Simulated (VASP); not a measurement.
# W8S15 (a cell with a defect) in VASP: further runs, part 2 of 2

VASP 6.6.1. The steps go on from the part before.

## 3. Relaxation of the atoms, PBEsol, collinear spin, ferromagnetic start

Contents of INCAR:

```
SYSTEM = W8S15
PREC = Accurate
ENCUT = 350
EDIFF = 1E-5
ISMEAR = 0
SIGMA = 0.03
LREAL = Auto
LASPH = .True.
NELM = 120
ALGO = Normal
ISIF = 2
LWAVE = .False.
LCHARG = .False.
ISPIN = 2
MAGMOM = 0 0 0 0 0.33 0.33 0.33 0 0 0 0 0 0 0 0 0 0 0 0 0 0 0 0
LORBIT = 11
LMAXMIX = 4
GGA = PS
IBRION = 2
NSW = 40
EDIFFG = -0.03
NELECT = 203.0
```

Contents of KPOINTS:

```
regular mesh
0
Gamma
  3 3 2
  0 0 0
```

Contents of POSCAR:

```
W8S15
1.0
    6.3064000000      0.0000000000      0.0000000000
   -3.1532000000      5.4615026064      0.0000000000
    0.0000000000      0.0000000000     12.3230000000
W S
8 15
Direct
    0.1666666667      0.3333333333      0.2500000000
    0.1666666667      0.8333333333      0.2500000000
    0.6666666667      0.3333333333      0.2500000000
    0.6666666667      0.8333333333      0.2500000000
    0.3333333333      0.1666666667      0.7500000000
    0.3333333333      0.6666666667      0.7500000000
    0.8333333333      0.1666666667      0.7500000000
    0.8333333333      0.6666666667      0.7500000000
    0.1666666667      0.8333333333      0.6225000000
    0.6666666667      0.3333333333      0.6225000000
    0.6666666667      0.8333333333      0.6225000000
    0.3333333333      0.1666666667      0.1225000000
    0.3333333333      0.6666666667      0.1225000000
    0.8333333333      0.1666666667      0.1225000000
    0.8333333333      0.6666666667      0.1225000000
    0.1666666667      0.3333333333      0.8775000000
    0.1666666667      0.8333333333      0.8775000000
    0.6666666667      0.3333333333      0.8775000000
    0.6666666667      0.8333333333      0.8775000000
    0.3333333333      0.1666666667      0.3775000000
    0.3333333333      0.6666666667      0.3775000000
    0.8333333333      0.1666666667      0.3775000000
    0.8333333333      0.6666666667      0.3775000000
```

Potentials or basis: VASP PAW PBE potentials, release 64 (W_sv, S).

The run is started by

```
$ cat potpaw_PBE.64/W_sv/POTCAR potpaw_PBE.64/S/POTCAR > POTCAR
$ mpirun -np 1 vasp_std > vasp.out
```

OUTCAR:

```text
SYSTEM = W8S15
   PREC = Accurate
   ENCUT = 350
   EDIFF = 1E-5
   ISMEAR = 0
   LREAL = Auto
   LASPH = .True.
   NELM = 120
   ISIF = 2
   ISPIN = 2
   LORBIT = 11
   GGA = PS
   IBRION = 2
   NSW = 40
   EDIFFG = -0.03
   NELECT = 203.0

 ion  position               nearest neighbor table
   1  0.167  0.333  0.250-  12 2.40  20 2.40  13 2.40  21 2.40  14 2.40  22 2.40   2 3.15   4 3.15
                             2 3.15   4 3.15   3 3.15   3 3.15
   2  0.167  0.833  0.250-  13 2.40  21 2.40  20 2.40  12 2.40  15 2.40  23 2.40   1 3.15   3 3.15
                             1 3.15   3 3.15   4 3.15   4 3.15
   3  0.667  0.333  0.250-  14 2.40  22 2.40  15 2.40  23 2.40  12 2.40  20 2.40   2 3.15   4 3.15
                             4 3.15   2 3.15   1 3.15   1 3.15
   4  0.667  0.833  0.250-  15 2.40  23 2.40  22 2.40  14 2.40  13 2.40  21 2.40   1 3.15   3 3.15
[... 2073 lines left out ...]
  Total        2.7555727      2.7555727     13.1007092     -0.0000000      0.0000000      0.0000000
  in kB       10.4018924     10.4018924     49.4533007     -0.0000000      0.0000000      0.0000000
  external PRESSURE =      23.4190285 kB  Pullay stress =       0.0000000 kB
[... 38 lines left out ...]
  FREE ENERGIE OF THE ION-ELECTRON SYSTEM (eV)
  ---------------------------------------------------
  free  energy   TOTEN  =      -186.8711425972 eV

  energy  without entropy=     -186.8653875721  energy(sigma->0) =     -186.86826508

 reached required accuracy - stopping structural energy minimisation

 total charge

# of ion       s       p       d       tot
------------------------------------------
    1        2.324   6.334   3.435  12.093
    2        2.325   6.337   3.436  12.099
    3        2.325   6.337   3.436  12.099
    4        2.325   6.337   3.436  12.099
    5        2.321   6.302   3.415  12.038
    6        2.321   6.302   3.415  12.038
[... 15 lines left out ...]
   22        1.355   2.352   0.000   3.708
   23        1.357   2.349   0.000   3.705
--------------------------------------------------
tot         38.882  85.913  27.418 152.213

 magnetization (x)

# of ion       s       p       d       tot
------------------------------------------
    1       -0.000  -0.000  -0.000  -0.000
    2       -0.000  -0.000  -0.001  -0.001
    3       -0.000  -0.000  -0.001  -0.001
    4       -0.000  -0.000  -0.001  -0.001
    5        0.001   0.002   0.085   0.088
    6        0.001   0.002   0.085   0.088
[... 15 lines left out ...]
   22        0.000  -0.000   0.000  -0.000
   23       -0.000  -0.000   0.000  -0.000
--------------------------------------------------
tot          0.003   0.007   0.256   0.266
```

Wall time 41 min (1 thread of Intel Xeon Platinum 8488C (Sapphire Rapids), shared host); peak memory 0.58 GiB.

Results:

| Quantity | Value |
| --- | --- |
| Free energy | -186.8711 eV |
| Energy gained by relaxing | 2.7 meV/atom |
| Ionic steps | 8 |
| Largest force after relaxing | 0.013 eV/Å |
| Band gap on the k mesh | none (metal or under the smearing width) |
| Net moment | 0.34 μB per cell |
| Site moments | W -0.00, +0.09, +0.00; S +0.00, -0.00 μB |
| Valence electrons inside the program's atomic spheres | W 12.09, 12.10, 12.04; S 3.71, 3.72 |

Forces on the atoms (eV/Å):
```
W    0.000  0.000  0.002
W   -0.001 -0.001  0.002
W    0.000  0.001  0.002
W    0.001 -0.001  0.002
W   -0.003  0.002 -0.006
W    0.000 -0.003 -0.006
W    0.003  0.002 -0.006
W    0.000  0.000 -0.008
S   -0.009 -0.005 -0.008
S    0.000  0.010 -0.008
S    0.009 -0.005 -0.008
S    0.001 -0.001  0.004
S    0.000  0.001  0.004
S   -0.001 -0.001  0.004
S    0.000  0.000  0.000
S    0.000  0.000  0.005
S    0.003  0.002  0.004
S    0.000 -0.004  0.004
S   -0.003  0.002  0.004
S   -0.003  0.002  0.002
S    0.000 -0.004  0.002
S    0.003  0.002  0.002
S    0.000  0.000  0.003
```

Step by step:
```csv
step,energy change (eV),largest force (eV/Å),pressure (GPa)
1,0.0000,0.7584,1.79
2,-0.0355,0.7094,2.42
3,-0.0484,0.2295,2.19
4,-0.0581,0.2066,2.33
5,-0.0588,0.2759,2.39
6,-0.0609,0.1406,2.42
7,-0.0612,0.0588,2.41
8,-0.0617,0.0130,2.34
```

Final structure:
```
W S
1.0
     6.30640    0.00000    0.00000
    -3.15320    5.46150    0.00000
     0.00000    0.00000   12.32300
W S
8 15
Direct
  0.16667 0.33333 0.24987
  0.16675 0.83337 0.25015
  0.66663 0.33325 0.25015
  0.66663 0.83337 0.25015
  0.33041 0.16959 0.75057
  0.33041 0.66083 0.75057
  0.83917 0.16959 0.75057
  0.83333 0.66667 0.74984
  0.16546 0.83273 0.62357
  0.66727 0.33454 0.62357
  0.66727 0.83273 0.62357
  0.33358 0.16642 0.12240
  0.33358 0.66716 0.12240
  0.83284 0.16642 0.12240
  0.83333 0.66667 0.12299
  0.16667 0.33333 0.87739
  0.17139 0.83569 0.87575
  0.66431 0.32861 0.87575
  0.66431 0.83569 0.87575
  0.33344 0.16656 0.37757
  0.33344 0.66688 0.37757
  0.83312 0.16656 0.37757
  0.83333 0.66667 0.37739
```

Levels at points of the mesh, in eV from the Fermi level:
Spin up:
```csv
k point,band 98,band 99,band 100,band 101,band 102,band 103,band 104,band 105
"(0.00, 0.00, 0.00)",-2.05,-2.05,-1.16,-0.87,0.33,0.33,1.09,1.09
"(0.00, 0.00, 0.50)",-2.05,-1.64,-1.14,-0.96,0.33,0.33,1.09,1.09
```
Spin down:
```
           k point  band 98  band 99  band 100  band 101  band 102  band 103  band 104  band 105
(0.00, 0.00, 0.00)    -2.02    -2.02     -1.10     -0.85      0.41      0.41      1.09      1.09
(0.00, 0.00, 0.50)    -2.01    -1.62     -1.10     -0.91      0.40      0.40      1.09      1.09
```

Caveat: the k mesh is coarse (spacing up to 0.38 Å⁻¹), so the values aren't converged; the cell is charged against a uniform background, so pressure and absolute levels hang on convention; the PAW data sets were made with another functional, which shifts forces and pressure a little. The run has no spin-orbit coupling, so splittings on W are missing.
